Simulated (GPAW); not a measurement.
The system is BaTiO3.

```
Ba Ti O
1.0
     3.99980    0.00000    0.00000
     0.00000    3.99980    0.00000
     0.00000    0.00000    4.01800
Ba Ti O
1 1 3
Direct
  0.00000 0.00000 0.00000
  0.50000 0.50000 0.49000
  0.00000 0.50000 0.51700
  0.50000 0.00000 0.51700
  0.50000 0.50000 0.01900
```

```yaml
Program: GPAW 26.7.0
Task: relaxation of cell and atoms
Functional: PBEsol
Dispersion: D3
Potentials_or_basis: PAW data sets generated in the run's folder for this functional
Cutoff: 800 eV
Basis: pw
k_mesh: 4 × 4 × 4
Occupations: fermi-dirac, width 0.05 eV
Spin: no spin polarisation
```

At the start: pressure -4.1 GPa; volume 12.86 Å³/atom.

Task: Where does the relaxation end?

Result: Over 6 steps the energy falls by 4.3 meV/atom and the volume is 12.60 Å³/atom (-2.0 %); space group P4mm (No. 99, to 0.05 Å).

Step by step:
```
step  energy change (eV)  largest force (eV/Å)  pressure (GPa)  volume (Å³)
   1              0.0000                0.3183           -4.09        64.28
   2             -0.0061                0.2503           -3.52        64.10
   3             -0.0187                0.1980           -0.12        63.12
   4             -0.0198                0.1033           -0.51        63.20
   5             -0.0208                0.0294           -0.52        63.16
   6             -0.0216                0.0457           -0.14        62.98
```

Final structure:
```
Ba Ti O
1.0
     3.96488    0.00000    0.00000
     0.00000    3.96488    0.00000
     0.00000    0.00000    4.00602
Ba Ti O
1 1 3
Direct
  0.00000 0.00000 0.00051
  0.50000 0.50000 0.48696
  0.00000 0.50000 0.51646
  0.50000 0.00000 0.51646
  0.50000 0.50000 0.02261
```

Caveat: the k mesh is coarse; the real-space grid changes only in steps as the cell moves.

The PBEsol+D3 cell relaxation behind this (5 atoms in its input) took 2.9 min on one thread of Intel Xeon Platinum 8488C (Sapphire Rapids). The host was shared with other jobs, which can slow a run.
